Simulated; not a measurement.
## Does relaxation matter for the field gradients of MoS2 with phosphorus replacing S?

Start: a supercell of MoS2 (space group P6_3/mmc) built from a COD entry, with all atoms left at the host's positions.

Space group P3m1 (No. 156); a = 6.3380, c = 12.3240 Å, γ = 120.00°.

```csv
site,Wyckoff,site symmetry,x,y,z
Mo1,1a,3m.,0.0000,0.0000,0.2500
Mo2,3d,.m.,0.0000,0.5000,0.2500
Mo5,3d,.m.,0.1667,0.8333,0.7500
Mo8,1c,3m.,0.6667,0.3333,0.7500
P,1a,3m.,0.0000,0.0000,0.6230
S10,3d,.m.,0.0000,0.5000,0.6230
S13,3d,.m.,0.1667,0.8333,0.1230
S16,1c,3m.,0.6667,0.3333,0.1230
S17,1a,3m.,0.0000,0.0000,0.8770
S18,3d,.m.,0.0000,0.5000,0.8770
S21,3d,.m.,0.1667,0.8333,0.3770
S24,1c,3m.,0.6667,0.3333,0.3770
```

One atom of each set is listed.

Computed with an electronic-structure code: DFT, PBE, plane waves and PAW, scalar-relativistic, collinear spin, 420 eV cutoff, Γ-centred 4×4×2 k-points, Fermi–Dirac smearing 0.01 eV. Start moments as typed (μB): 1 on each P, none on the rest.

The largest force at the start is 0.23 eV/Å. Relaxing the ions at fixed cell moves them by 0.056 Å at most (atom 8, Mo) and 0.047 Å rms. End positions:

Mo1 (0.0000, 0.0000, 0.2532)
Mo2 (0.0002, 0.5001, 0.2540)
Mo5 (0.1667, 0.8333, 0.7464)
Mo8 (0.6667, 0.3333, 0.7455)
P (0.0000, 0.0000, 0.6188)
S10 (0.0007, 0.5003, 0.6203)
S13 (0.1670, 0.8330, 0.1268)
S16 (0.6667, 0.3333, 0.1272)
S17 (0.0000, 0.0000, 0.8726)
S18 (0.9969, 0.4984, 0.8729)
S21 (0.1658, 0.8342, 0.3805)
S24 (0.6667, 0.3333, 0.3803)

| site | moved (Å) | first shell before | first shell after | V_zz before (10²¹ V/m²) | η before |
| --- | --- | --- | --- | --- | --- |
| Mo1 | 0.040 | 6 S at 2.41 Å | 6 S at 2.40–2.41 Å | -7.58 | 0.00 |
| Mo5 | 0.044 | 5 S at 2.41 Å, 1 P at 2.41 Å | 5 S at 2.40–2.41 Å, 1 P at 2.41 Å | -7.20 | 0.09 |
| Mo8 | 0.056 | 6 S at 2.41 Å | 6 S at 2.40 Å | -6.40 | 0.00 |
| P | 0.052 | 3 Mo at 2.41 Å | 3 Mo at 2.41 Å | -2.13 | 0.00 |
| S10 | 0.034 | 3 Mo at 2.41 Å | 3 Mo at 2.40 Å | -4.52 | 0.21 |
| S13 | 0.047 | 3 Mo at 2.41 Å | 3 Mo at 2.41 Å | -5.12 | 0.01 |
| S16 | 0.052 | 3 Mo at 2.41 Å | 3 Mo at 2.41 Å | -5.16 | 0.00 |
| S17 | 0.054 | 3 Mo at 2.41 Å | 3 Mo at 2.40 Å | -4.92 | 0.00 |
| S18 | 0.054 | 3 Mo at 2.41 Å | 3 Mo at 2.40–2.41 Å | -4.53 | 0.09 |
| S21 | 0.044 | 3 Mo at 2.41 Å | 3 Mo at 2.40–2.41 Å | -4.46 | 0.00 |

(1) What are V_zz and η after the relaxation?

## Answers

(1) 

```
site  V_zz after  η after  change of V_zz
 Mo1       -7.79     0.00           -0.21
 Mo5       -7.07     0.04           +0.13
 Mo8       -6.77     0.00           -0.37
   P       -2.03     0.00           +0.10
 S10       -4.49     0.25           +0.03
 S13       -5.24     0.02           -0.12
 S16       -5.35     0.00           -0.19
 S17       -5.13     0.00           -0.21
 S18       -4.73     0.05           -0.20
 S21       -4.32     0.03           +0.14
```

The largest change of V_zz is on Mo8, from -6.40 to -6.77. In per cent, |V_zz| changes by -2 to +6 on Mo, -5 on P, -3 to +5 on S (all sites that start above 2). The table leaves out 2 of the 12 sites, with |V_zz| up to 7.17; their tensors move by 0.16 at most along any direction. The statements above cover all sites. The host's own positions weren't relaxed first, so part of the change far from the defect can be the host's relaxation.

The defect repeats with the cell of 24 atoms, so it feels its images: sites between two images don't show the values beside a lone defect, and zeros or small values of η there can come from the images' arrangement. Mo and S carry a gradient in the pure host already, so the values there aren't the defect's effect alone. The defect cell has no gap above 0.1 eV on its mesh, so the values can hang on the smearing and the k-mesh. Without spin–orbit coupling (the program notes it for Mo) the gradients can shift by some per cent, and by up to a factor of two as the program warns. The start moments die out, and the run ends without spin.
Before: The neighbours have not yet relaxed around the defect (largest force 0.23 eV/Å), so a real crystal will differ.
After: The relaxation keeps the site symmetry 3m of the start, so the impurity can move only along its axis; a distortion that would localise the partly filled state isn't explored.

Cost: of two timed runs behind this (inputs of 24 atoms), the shorter needed 39 s of wall time and the longer 98 s, on 4 threads of Arm Neoverse V2. Launch command: `dft run input.yaml --threads 4 --pin off --max-ram 8192MiB --backend cpu --events-out ev --progress --plain --runs-dir out`. The machines were shared with other jobs. The program was a development build.
